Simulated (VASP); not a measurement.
Write the native input for VASP 6.6.1 that does the following.

| Property | Result |
| --- | --- |
| Task | band structure |
| Functional | PBE |
| Potentials or basis | VASP PAW PBE potentials, release 64 (As, Al) |
| Cutoff | 520 eV |
| k mesh | 6 × 6 × 6 |
| Occupations | gaussian, width 0.02 eV |
| Spin | spin-orbit coupling, no magnetisation |
| Ladder | gaps |
| Further INCAR settings | ALGO = Normal; EDIFF = 1e-06 |

AlAs:

```xyz
2
Lattice="0.0000 2.8304 2.8304 2.8304 0.0000 2.8304 2.8304 2.8304 0.0000" Properties=species:S:1:pos:R:3 pbc="T T T"
As    4.2456    4.2456    4.2456
Al    0.0000    0.0000    0.0000
```

One way to write it, as run:

POSCAR

```
AlAs
1.0
    0.0000000000      2.8304000000      2.8304000000
    2.8304000000      0.0000000000      2.8304000000
    2.8304000000      2.8304000000      0.0000000000
As Al
1 1
Direct
    0.7500000000      0.7500000000      0.7500000000
    0.0000000000      0.0000000000      0.0000000000
```

INCAR.step1

```
PREC = Accurate
ENCUT = 520
EDIFF = 1E-6
ISMEAR = 0
SIGMA = 0.02
LREAL = F
LASPH = T
NELM = 100
ALGO = Normal
ISIF = 2
LWAVE = F
LCHARG = T
MAGMOM = 0 0 0 0 0 0
LORBIT = 11
LSORBIT = T
GGA_COMPAT = F
GGA = PE
KPAR = 2
```

KPOINTS.step1

```
Automatic mesh
0
Gamma
  6 6 6
```

INCAR.step2

```
PREC = Accurate
ENCUT = 520
EDIFF = 1E-6
ISMEAR = 0
SIGMA = 0.05
LREAL = F
LASPH = T
NELM = 100
ALGO = Normal
ISIF = 2
LWAVE = F
LCHARG = F
MAGMOM = 0 0 0 0 0 0
LORBIT = 11
LSORBIT = T
GGA_COMPAT = F
GGA = PE
ICHARG = 11
KPAR = 2
```

KPOINTS.step2

```
path GXWKGLUWLK,UX
15
line-mode
reciprocal
 0.0000000000  0.0000000000  0.0000000000  G
 0.5000000000  0.0000000000  0.5000000000  X

 0.5000000000  0.0000000000  0.5000000000  X
 0.5000000000  0.2500000000  0.7500000000  W

 0.5000000000  0.2500000000  0.7500000000  W
 0.3750000000  0.3750000000  0.7500000000  K

 0.3750000000  0.3750000000  0.7500000000  K
 0.0000000000  0.0000000000  0.0000000000  G

 0.0000000000  0.0000000000  0.0000000000  G
 0.5000000000  0.5000000000  0.5000000000  L

 0.5000000000  0.5000000000  0.5000000000  L
 0.6250000000  0.2500000000  0.6250000000  U

 0.6250000000  0.2500000000  0.6250000000  U
 0.5000000000  0.2500000000  0.7500000000  W

 0.5000000000  0.2500000000  0.7500000000  W
 0.5000000000  0.5000000000  0.5000000000  L

 0.5000000000  0.5000000000  0.5000000000  L
 0.3750000000  0.3750000000  0.7500000000  K

 0.6250000000  0.2500000000  0.6250000000  U
 0.5000000000  0.0000000000  0.5000000000  X
```

Potentials or basis: VASP PAW PBE potentials, release 64 (As, Al).

The run is started by

```bash
$ cat potpaw_PBE.64/As/POTCAR potpaw_PBE.64/Al/POTCAR > POTCAR
$ cp INCAR.step1 INCAR
$ cp KPOINTS.step1 KPOINTS
$ mpirun -np 2 vasp_ncl > vasp.out
$ cp INCAR.step2 INCAR
$ cp KPOINTS.step2 KPOINTS
$ mpirun -np 2 vasp_ncl > vasp.out
```

It took 97 s on 2 MPI ranks on Intel(R) Xeon(R) Platinum 8488C (Sapphire Rapids) (shared host), peak memory 0.36 GiB a rank.
